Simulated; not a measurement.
ScS:

```
Sc S
1.0
     0.00000    2.58300    2.58300
     2.58300    0.00000    2.58300
     2.58300    2.58300    0.00000
Sc S
1 1
Direct
  0.50000 0.50000 0.50000
  0.00000 0.00000 0.00000
```

Base run:

* Program: an electronic-structure code
* Functional: PBE
* Potentials or basis: all-electron LAPW, scalar-relativistic
* Cutoff: 221 eV (chosen from the basis error)
* Basis error allowed: 0.001 eV/atom
* k mesh: 9 × 9 × 9
* Occupations: fermi-dirac, width 0.05 eV
* Spin: no spin polarisation

Its results: pressure 3.1 GPa.

Q: The run is repeated on the same cell with these changes: functional from PBE to BLYP. What comes out?

A: Pressure 8.3 GPa.

BLYP binds less tightly than PBE, so the same cell stands under more pressure.

Cost: of two timed runs behind this (inputs of 2 atoms), the shorter took 9.1 s of wall time and the longer 10 s, on one thread of Arm Neoverse V2. The hosts were shared with other jobs. The program was a development build.
